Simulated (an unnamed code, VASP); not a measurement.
Given: the input of a run of the unnamed code on GaSe.

Contents of input.yaml:

```yaml
crystal:
  lattice:
    - [1.8485674097, 1.0672708916, 8.5270018577]
    - [-1.8485674097, 1.0672708916, 8.5270018577]
    - [0.0, -2.1345417832, 8.5270018577]
  atoms:
    - { symbol: Se, position: [0.57597467, 0.57597467, 0.57597467] }
    - { symbol: Se, position: [0.75767237, 0.75767237, 0.75767237] }
    - { symbol: Ga, position: [0.95353952, 0.95353952, 0.95353952] }
    - { symbol: Ga, position: [0.04681344, 0.04681344, 0.04681344] }
hamiltonian:
  xc: pbe
  pseudopotentials: { kind: paw }
kpoints:
  mp_grid: { grid: [8, 8, 8] }
scf:
  occupations: { method: fermi_dirac, width: 0.05 }
output:
  forces: true
  stress: true
  eigenvalues: true
```

Potentials or basis: unnamed-code PAW.

The run is started by

```bash
$ dft run input.yaml --threads 2 --pin off --max-ram 5120MiB --backend cpu --events-out ev --progress --plain --runs-dir out
```

**Question.** Translate it to VASP 6.6.1. Potentials there: VASP PAW PBE potentials, release 64 (Se, Ga_d).

**Answer.** As run (the cutoff follows the program's own potentials):

The input INCAR:

```
SYSTEM = GaSe
PREC = Accurate
ENCUT = 520
EDIFF = 1E-7
ISMEAR = -1
SIGMA = 0.05
LREAL = .False.
LASPH = .True.
NELM = 100
ALGO = Normal
ISIF = 2
LWAVE = .False.
LCHARG = .False.
GGA = PE
NBANDS = 27
```

File KPOINTS:

```
regular mesh
0
Gamma
  8 8 8
  0 0 0
```

The input POSCAR:

```
GaSe
1.0
    1.8485674097      1.0672708916      8.5270018577
   -1.8485674097      1.0672708916      8.5270018577
    0.0000000000     -2.1345417832      8.5270018577
Se Ga
2 2
Direct
    0.5759746700      0.5759746700      0.5759746700
    0.7576723700      0.7576723700      0.7576723700
    0.9535395200      0.9535395200      0.9535395200
    0.0468134400      0.0468134400      0.0468134400
```

Potentials or basis: VASP PAW PBE potentials, release 64 (Se, Ga_d).

Run with:

```bash
$ cat potpaw_PBE.64/Se/POTCAR potpaw_PBE.64/Ga_d/POTCAR > POTCAR
$ mpirun -np 1 vasp_std > vasp.out
```

Both were run:

|  | VASP | unnamed code | unnamed code less VASP |
| --- | --- | --- | --- |
| gap on the k mesh at the Fermi level (eV) | 1.61 | 1.62 | +0.015 |
| least direct gap on the mesh (eV) | 1.61 | 1.62 | +0.015 |
| pressure (GPa) | 6.0 | 5.9 | -0.15 |
| largest component of the traceless stress (GPa) | 0.35 | 0.34 | -0.010 |
| rms of the force components (eV/Å) | 0.358 | 0.343 | -0.0145 |

Atom by atom the forces differ by 0.016 eV/Å (rms over components). The two sets of potentials don't hold the same shells in valence.

A k mesh can miss the band edges.

Run times:

|  | unnamed code | VASP |
| --- | --- | --- |
| wall time | 9 s | not given |
| run on | 2 threads | 1 core |
| processor | Intel Xeon at 2.7 GHz | Intel Xeon Platinum 8259CL (Skylake/Cascade Lake) |
| launch command | `dft run input.yaml --threads 2 --pin off --max-ram 5120MiB --backend cpu --events-out ev --progress --plain --runs-dir out` | `mpirun -np 1 vasp_std > vasp.out` |

Each time is that of a single run on a host shared with other jobs, which can slow it. A run may also have computed things that aren't shown. The unnamed code was a development build. These times show the scale of the cost.
